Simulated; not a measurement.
Structures of CsGeCl₃: which is lowest?

Plane-wave DFT with scalar-relativistic PAW potentials, cutoff 420 eV, Γ-centred meshes chosen by cell and gap, Gaussian smearing with energies taken to zero width. Every cell was relaxed (cell and atoms) in a run of its own, within the symmetry of its start. Functional: PBE.

Relaxed structures (starts from databases or built by putting these elements on another compound's sites):
A. R3m, 5 atoms in the computed cell, a = 7.759 Å, c = 9.769 Å; sites (symmetry × multiplicity) Cs 3m × 3, Ge 3m × 3, Cl .m × 9; start: database
B. Pm-3m, 5 atoms in the computed cell, a = 5.340 Å; sites (symmetry × multiplicity) Cs m-3m × 1, Ge m-3m × 1, Cl 4/mm.m × 3; start: built

Problem. Rank them by energy. Could pressure change the order?

Solution.
```tsv
structure	group	E − E(lowest) (meV/atom)	V (Å³/atom)	gap on mesh (eV)
A	R3m	0.0	33.95	2.14
B	Pm-3m	26.7	30.46	1.07
```

A is lowest, 27 meV/atom under B. B is denser by 3.49 Å³/atom, so pressure favours it: ΔE/ΔV, with ΔE in eV and 1 eV/Å³ = 160.2 GPa, gives about 1.2 GPa for equal enthalpy if both cells were rigid, a rough figure since the two compress differently. Other structures may lie lower than all of these, and vibrations aren't counted.

Spin-orbit coupling is left out, which matters for the bands of heavy elements.

Timing: of two timed runs behind this (PBE cell relaxation; inputs of 5 atoms), the shorter took 8.8 s of wall time and the longer 25 s, on 1 to 4 threads of Arm Neoverse V1. Launch command of the longer: `dft run input.yaml --threads 1 --pin off --max-ram 2560MiB --backend cpu --events-out ev --progress --plain --runs-dir out`. The hosts were shared, so the times are rough. The program was a development build.
